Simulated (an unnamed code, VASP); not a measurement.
**Two plane-wave programs on GaHO2**

Contents of INCAR:

```
ALGO = Normal
EDIFF = 1E-7
ENCUT = 520
GGA = PE
ISIF = 2
ISMEAR = -1
LASPH = True
LCHARG = False
LREAL = False
LWAVE = False
NBANDS = 36
NELM = 80
PREC = Accurate
SIGMA = 0.05
```

Contents of KPOINTS:

```
k-points
0
Gamma
  9 6 6
```

POSCAR

```
GaHO2
1.0
    2.9245852790      0.0000000000      0.0000000000
    0.0000000000      4.2749868385      0.0000000000
    0.0000000000      0.0000000000      4.8338441771
Ga O H
2 4 2
Direct
    0.0000000000      0.7752454800      0.0012510600
    0.5000000000      0.2247545200      0.5012510600
    0.5000000000      0.0088000100      0.8502560500
    0.0000000000      0.9911999900      0.3502560500
    0.5000000000      0.4950440100      0.1430453400
    0.0000000000      0.5049559900      0.6430453400
    0.0000000000      0.6949349600      0.5187475500
    0.5000000000      0.3050650400      0.0187475500
```

File input.yaml:

```yaml
crystal:
  lattice:
    - [2.924585279, 0.0, 0.0]
    - [0.0, 4.2749868385, 0.0]
    - [0.0, 0.0, 4.8338441771]
  atoms:
    - { symbol: Ga, position: [0.0, 0.77524548, 0.00125106] }
    - { symbol: Ga, position: [0.5, 0.22475452, 0.50125106] }
    - { symbol: O, position: [0.5, 0.00880001, 0.85025605] }
    - { symbol: O, position: [0.0, 0.99119999, 0.35025605] }
    - { symbol: O, position: [0.5, 0.49504401, 0.14304534] }
    - { symbol: O, position: [0.0, 0.50495599, 0.64304534] }
    - { symbol: H, position: [0.0, 0.69493496, 0.51874755] }
    - { symbol: H, position: [0.5, 0.30506504, 0.01874755] }
hamiltonian:
  xc: pbe
  pseudopotentials: { kind: paw }
kpoints:
  mp_grid: { grid: [9, 6, 6] }
scf:
  occupations: { method: fermi_dirac, width: 0.05 }
output:
  forces: true
  stress: true
  eigenvalues: true
```

Change from the starting cell: volume scaled by 0.96.

Alike in both runs: task single point; functional PBE; k mesh 9 × 6 × 6; occupations fermi-dirac, width 0.05 eV; no spin polarisation.

|  | VASP | unnamed code |
| --- | --- | --- |
| version | VASP 6.6.1 | unnamed code |
| potentials or method | VASP PAW PBE potentials, release 64 (Ga_d, O, H) | unnamed-code PAW |
| plane-wave cutoff (eV) | 520 | 420 |
| valence electrons in the cell | 52 | 52 |

|  | VASP | unnamed code | unnamed code less VASP |
| --- | --- | --- | --- |
| gap on the k mesh at the Fermi level (eV) | 3.86 | 3.86 | +0.005 |
| least direct gap on the mesh (eV) | 3.86 | 3.86 | +0.005 |
| pressure (GPa) | 18.6 | 17.8 | -0.79 |
| largest component of the traceless stress (GPa) | 0.50 | 0.50 | 0.000 |
| rms of the force components (eV/Å) | 0.289 | 0.256 | -0.0339 |

Atom by atom the forces differ by 0.036 eV/Å (rms over components). With one functional, cell and mesh, what is left measures potentials, basis and numerics.

Caveats: odd divisions of the mesh miss points on the zone boundary, where band edges often lie, so the gap on the mesh can be too wide (unnamed code); the pressure holds a Pulay correction of +1.0 GPa for the finite cutoff (unnamed code).

Run times:

|  | VASP | unnamed code |
| --- | --- | --- |
| wall time | not given | 2.8 s |
| run on | 1 core | 4 threads |
| processor | Intel Xeon 6975P-C (Granite Rapids) | Arm Neoverse V2 |
| launch command | `mpirun -np 1 vasp_std > vasp.out` | `dft run input.yaml --threads 4 --pin off --max-ram 10240MiB --backend cpu --events-out ev --progress --plain --runs-dir out` |

Each time is that of a single run on a shared host, so it is rough. A time includes anything else that the run computed. The unnamed code was a development build.
